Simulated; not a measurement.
The elements of this relaxed trial crystal are hidden behind letters.

```
lattice vectors (Å)
   4.7765    0.0000    0.0000
  -2.3883    4.1366    0.0000
   0.0000    0.0000    2.9217
fractional positions
X 0.3333 0.6667 0.3214
X 0.6667 0.3333 0.3214
Z 0.0000 0.0000 0.6360
```

All numbers below come from DFT PBE, scalar-relativistic, plane waves, PAW. Plane waves to 420 eV, a 12×12×16 mesh through Γ for the 3-atom cell and 0.10 eV Gaussian smearing; no spin polarisation.

- Space group: P6mm (No. 183)
- Conventional cell: a = 4.777 Å, c = 2.922 Å
- Volume per atom: 19.24 Å³
- Density: 11.08 g/cm³
- Formation energy: +0.23 eV/atom
- Gap on the 12×12×16 mesh of the 3-atom cell: 0 eV (a metal)

Energies are uncorrected and count from the elements' standard states at the same level.

Q: X is a d-block element of period 6 and Z is a p-block element of period 3. Which elements are they?

A: X = Hf, Z = Si, so the formula is Hf2Si. Density times volume gives a mean mass of 11.08 × 19.24/1.6605 = 128.4 u per atom, and this set has 128.4 u. Around Hf lie 5 Hf at 2.76–2.92 Å, 3 Si at 2.91 Å and 3 Si at 3.41 Å; Si has 6 Hf at 2.91 Å, 2 Si at 2.92 Å and 6 Hf at 3.41 Å. Other sets within the hints have nearly the same mass, so mass alone doesn't settle it; this one was computed.

These runs have no spin–orbit coupling, which can matter for Hf. A structure relaxed within its symmetry needn't be a true minimum. Another cell of Hf2Si relaxed alike, in I4/mcm (a Materials Project cell), lies 0.97 eV/atom lower, so this cell isn't the stable form at this level.

Wall times, where recorded: PBE single point (3 atoms), 1.5 s; PBE cell relaxation (4 runs, 3 to 6 atoms), 8.9 to 73 s each. They ran on one thread of AMD EPYC 9R45 (Zen 5). Launch command: `dft run input.yaml --threads 1 --pin off --max-ram 2560MiB --backend cpu --events-out ev --progress --plain --runs-dir out`. The times give a sense of scale, and aren't a controlled comparison. The hosts were shared, and the program was a development build.
